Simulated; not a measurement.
## Band structure of CaSn₃

```
CELL_PARAMETERS angstrom
4.73200 0.00000 0.00000
0.00000 4.73200 0.00000
0.00000 0.00000 4.73200
ATOMIC_POSITIONS crystal
Ca 0.00000 0.00000 0.00000
Sn 0.00000 0.50000 0.50000
Sn 0.50000 0.00000 0.50000
Sn 0.50000 0.50000 0.00000
```

Atoms are numbered in the order listed.

The cell is COD entry 5910066, as deposited and not checked against the literature; nothing was relaxed. It is an old determination, and later ones may differ.

No spin–orbit coupling, which matters for the heavy atoms here.

Level of theory: DFT, PBE, all-electron LAPW, scalar-relativistic.

Numerical set-up: a Γ-centred 9×9×9 k mesh, Fermi–Dirac smearing of 0.08 eV, basis error target 1 meV/atom, no spin polarisation.

Points in fractions of the reciprocal vectors of this cell: Γ (0, 0, 0), X (0, 0.5, 0), M (0.5, 0.5, 0), R (0.5, 0.5, 0.5). The path joins them by straight lines in the order Γ–X–M–Γ–R–X–R–M; legs that retrace an earlier one aren't tabulated. Energies are in eV from the Fermi level.

Task: Metal or insulator at this level of theory?

Result: No gap opens: metallic or semimetallic.

Task: Tabulate bands 35 to 41, counted from the lowest band of the run, along the path.

Result: 
| k (1/Å) | point | band 35 | band 36 | band 37 | band 38 | band 39 | band 40 | band 41 |
| --- | --- | --- | --- | --- | --- | --- | --- | --- |
| 0.00 | Γ | -2.82 | -2.82 | -2.82 | 1.69 | 2.17 | 2.17 | 2.17 |
| 0.17 |  | -2.74 | -2.74 | -2.26 | 1.18 | 1.48 | 1.48 | 2.04 |
| 0.33 |  | -2.53 | -2.53 | -1.34 | 0.07 | 0.72 | 0.72 | 2.66 |
| 0.50 |  | -2.25 | -2.25 | -0.72 | -0.42 | 0.12 | 0.12 | 1.67 |
| 0.66 | X | -2.11 | -2.11 | -1.02 | -0.13 | -0.13 | 0.36 | 0.82 |
| 0.83 |  | -1.99 | -1.80 | -1.79 | -0.26 | -0.22 | 1.08 | 1.37 |
| 1.00 |  | -2.94 | -1.65 | -1.30 | -0.42 | 0.03 | 1.33 | 1.77 |
| 1.16 |  | -3.83 | -1.12 | -0.84 | -0.59 | 0.46 | 0.76 | 1.00 |
| 1.33 | M | -4.19 | -0.65 | -0.65 | -0.59 | 0.12 | 0.73 | 0.73 |
| 1.56 |  | -3.50 | -1.42 | -1.12 | -0.44 | 0.76 | 0.91 | 1.15 |
| 1.80 |  | -2.34 | -2.19 | -1.52 | 0.17 | 0.26 | 1.35 | 1.84 |
| 2.03 |  | -2.71 | -2.66 | -1.68 | 0.33 | 1.14 | 1.68 | 2.31 |
| 2.27 | Γ | -2.82 | -2.82 | -2.82 | 1.69 | 2.17 | 2.17 | 2.17 |
| 2.55 |  | -3.29 | -1.60 | -1.60 | 0.19 | 0.19 | 2.35 | 2.54 |
| 2.84 |  | -3.89 | -1.73 | -1.73 | -0.30 | 0.76 | 0.76 | 2.74 |
| 3.13 |  | -4.13 | -2.98 | -2.98 | -2.70 | 2.02 | 3.09 | 3.09 |
| 3.42 | R | -4.70 | -3.43 | -3.43 | -3.43 | 1.22 | 3.67 | 3.67 |
| 3.65 |  | -4.09 | -3.30 | -3.25 | -2.79 | 1.79 | 3.42 | 3.48 |
| 3.89 |  | -3.36 | -2.73 | -2.68 | -0.93 | 1.30 | 2.25 | 2.55 |
| 4.12 |  | -2.58 | -1.87 | -1.47 | -0.91 | 0.93 | 1.00 | 1.47 |
| 4.36 | X | -2.11 | -2.11 | -1.02 | -0.13 | -0.13 | 0.36 | 0.82 |
| 5.29 | R | -4.70 | -3.43 | -3.43 | -3.43 | 1.22 | 3.67 | 3.67 |
| 5.46 |  | -4.25 | -3.57 | -3.16 | -3.16 | 1.52 | 3.56 | 3.65 |
| 5.63 |  | -3.85 | -3.21 | -2.43 | -2.43 | 2.22 | 2.92 | 2.92 |
| 5.79 |  | -4.10 | -1.87 | -1.43 | -1.43 | 1.57 | 1.62 | 1.62 |
| 5.96 | M | -4.19 | -0.65 | -0.65 | -0.59 | 0.12 | 0.73 | 0.73 |

Cost: the run behind this (4 atoms in its input) took 51 s (wall time) on one thread (processor not recorded). The program was a development build.
